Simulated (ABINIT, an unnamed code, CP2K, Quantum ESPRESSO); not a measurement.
# Cost and result for the equilibrium volume of LaS

**What was measured.** The equilibrium volume of LaS (Fm-3m) is reported as 25.05 Å³/atom (arxiv:cond-mat/0701778). The runs below try to reproduce it.

```cif
data_structure
_symmetry_space_group_name_H-M 'Fm-3m'
_symmetry_Int_Tables_number 225
_cell_length_a 5.8540
_cell_length_b 5.8540
_cell_length_c 5.8540
_cell_angle_alpha 90.000
_cell_angle_beta 90.000
_cell_angle_gamma 90.000
_cell_volume 200.61
loop_
_atom_site_label
_atom_site_type_symbol
_atom_site_symmetry_multiplicity
_atom_site_Wyckoff_symbol
_atom_site_fract_x
_atom_site_fract_y
_atom_site_fract_z
_atom_site_occupancy
La1 La 4 a 0.00000 0.00000 0.00000 1
S1 S 4 b 0.50000 0.00000 0.00000 1
```

| rung | level | program and potentials | cutoff (eV) | k mesh | smearing | task | spin | core time | chip | equilibrium volume (Å³/atom) | miss | notes |
| --- | --- | --- | --- | --- | --- | --- | --- | --- | --- | --- | --- | --- |
| GGA + dispersion | PBEsol+D3(BJ) | unnamed code, all-electron LAPW, scalar-relativistic | - | 8 × 8 × 8 | fermi-dirac 0.05 | relaxation of cell and atoms | off | 12 s | Intel Xeon 6975P-C Granite Rapids | 23.67 | -5.5 % | - |
| GGA + dispersion | BLYP+D3(BJ) | unnamed code, all-electron LAPW, scalar-relativistic | - | 8 × 8 × 8 | fermi-dirac 0.05 | relaxation of cell and atoms | off | 15 s | Arm Neoverse V1 | 24.88 | -0.7 % | - |
| GGA + dispersion | BLYP+D4 | unnamed code, all-electron LAPW, scalar-relativistic | - | 8 × 8 × 8 | fermi-dirac 0.05 | relaxation of cell and atoms | off | 18 s | Arm Neoverse V2 | 25.40 | +1.4 % | - |
| GGA | BLYP | unnamed code, all-electron LAPW, scalar-relativistic | - | 8 × 8 × 8 | fermi-dirac 0.05 | relaxation of cell and atoms | off | 29 s | Arm Neoverse V1 | 26.91 | +7.4 % | - |
| GGA | PBEsol | unnamed code, all-electron LAPW, scalar-relativistic | - | 8 × 8 × 8 | fermi-dirac 0.05 | equation of state | off | 36 s | Arm Neoverse V2 | 24.48 | -2.3 % | - |
| LDA | LDA | unnamed code, all-electron LAPW, scalar-relativistic | - | 8 × 8 × 8 | fermi-dirac 0.05 | equation of state | off | 45 s | Arm Neoverse V1 | 24.01 | -4.2 % | - |
| LDA | LDA | unnamed code, all-electron LAPW, relativistic spinors | - | 6 × 6 × 6 | fermi-dirac 0.02 | relaxation of cell and atoms | SOC, no magnetisation | 48 s | Intel Xeon 6975P-C Granite Rapids | 23.97 | -4.3 % | coarse mesh |
| LDA | LDA | ABINIT, JTH PAW LDA v2.0 | 544 | 6 × 6 × 6 | fermi-dirac 0.05 | relaxation of cell and atoms | off | - | Intel Xeon Platinum 8259CL Skylake/Cascade Lake | 24.05 | -4.0 % | - |
| GGA | PBEsol | Quantum ESPRESSO, GBRV 1.5 PBEsol | 612 | 8 × 8 × 8 | fermi-dirac 0.05 | equation of state | off | - | Arm Neoverse V2 | 24.48 | -2.3 % | - |
| LDA | LDA | Quantum ESPRESSO, GBRV 1.5 LDA | 612 | 8 × 8 × 8 | fermi-dirac 0.05 | equation of state | off | - | Arm Neoverse V2 | 24.02 | -4.1 % | - |
| meta-GGA | r2SCAN | CP2K, POTENTIAL_UZH La GTH-SCAN-q11, S GTH-SCAN-q6; TZVP-MOLOPT-SR-GTH, TZVP-MOLOPT-SCAN-GTH basis | - | 8 × 8 × 8 | fermi-dirac 0.1 | equation of state | off | - | Arm Neoverse V1 | 25.53 | +1.9 % | atomic basis |

Times are single runs on shared hosts and different chips, so they are rough; meshes, cutoffs and the tasks' sizes weigh on the time. Smearing widths are in eV. For a metal such meshes aren't converged. Meshes differ between rows, which moves values too. Meshes are those of the run's cell of 2 atoms unless a note names another. Relaxations start from the cell shown or near it and stop with a little pressure left. Misses use the values as printed. Runs on faulty files, with rough fits or with known faults for this quantity aren't shown. PBE isn't shown for this crystal.

By rung: LDA 24.01 to 24.05; GGA + dispersion 23.67 to 25.40; GGA 24.48 to 26.91; LDA on coarse meshes 23.97; meta-GGA in atomic bases 25.53 (Å³/atom). Measured: 25.05 Å³/atom (arxiv:cond-mat/0701778). Closest, coarse meshes and atomic bases left aside, is BLYP+D3(BJ) (-0.7 %). The runs are for a static lattice, while measurements hold temperature and zero-point motion.

Quantum ESPRESSO was version 7.5.
